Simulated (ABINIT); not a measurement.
Here is an ABINIT 10.8.3 (patched build) calculation.

File run.abi:

```
ndtset 7
getwfk -1
scalecart1 3*0.9795861087
scalecart2 3*0.9864848297
scalecart3 3*0.9932883884
scalecart4 3*1.0000000000
scalecart5 3*1.0066227096
scalecart6 3*1.0131594038
scalecart7 3*1.0196128224

pp_dirpath "./"
pseudos "Zn.GGA_PBE-JTH.xml"

acell 5.1356176097 5.1356176097 5.1356176097
rprim
    -0.5773502692     0.5773502692     0.5773502692
     0.5773502692    -0.5773502692     0.5773502692
     0.5773502692     0.5773502692    -0.5773502692
ntypat 1
znucl 30
natom 1
typat 1
xred
     0.0000000000     0.0000000000     0.0000000000

ecut 22.0
pawecutdg 44.0
pawxcdev 0

kptopt 1
ngkpt 12 12 12
nshiftk 1
shiftk 0.0 0.0 0.0

ixc -116133

nband 10
occopt 3
tsmear 0.00183747

nstep 100
tolvrs 1.0e-9

iomode 3
prtwf 1
prtden 0
prteig 0
prtebands 0
```

Potentials or basis: JTH PAW PBE v2.0.

The run is started by

```sh
$ abinit run.abi > log 2>&1
```

(1) Predict the bulk modulus.

(2) Predict the equilibrium volume.

Results:

(1) 70 GPa (rough).

(2) 14.15 Å³/atom (rough: see the caveat).

Caveat: pressures at fixed basis lie under the slope of the energies; the minimum lies near or beyond the end of the volumes run; the PAW data sets were made with another functional, which shifts forces and pressure a little.

The PBEsol equation of state behind this took 2.8 min of wall time on one thread of Arm Neoverse V1. The host was shared with other jobs, which can slow a run.
